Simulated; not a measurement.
GaAs: the effect of functional

Crystal: GaAs.

```
As Ga
1.0
     2.65711    0.00000    0.00000
     0.00000    5.23411    0.00000
     0.00000    0.00000    2.80316
As Ga
1 1
Direct
  0.00000 0.00000 0.00061
  0.00000 0.50000 0.64939
```

Measurements of this composition are mostly on another form, of space group No. 216.

The cell isn't the ideal one: volume scaled by 0.98.

Alike in all runs:

```yaml
Program: an electronic-structure code
Task: single point
Potentials_or_basis: all-electron LAPW, scalar-relativistic
Basis_error_allowed: 0.001 eV/atom
k_mesh: 10 × 5 × 9
Occupations: fermi-dirac, width 0.05 eV
Spin: no spin polarisation
```

One run gave: pressure -2.4 GPa; largest force 0.07 eV/Å. Which functional did it use?
A. r2SCAN
B. PBEsol
C. LDA

B.

```tsv
functional	cutoff	pressure (GPa)	largest force (eV/Å)
LDA	264 eV (chosen from the basis error)	-4.1	0.09
PBEsol	263 eV (chosen from the basis error)	-2.4	0.07
r2SCAN	263 eV (chosen from the basis error)	-1.1	0.13
```

Wall-clock times with 2 atoms in the input: PBEsol single point, 46 s; LDA single point, 47 s; r2SCAN single point, 52 s. They ran on one thread of Arm Neoverse V1. The times give a sense of scale, and aren't a controlled comparison. The hosts were shared with other jobs. The program was a development build.
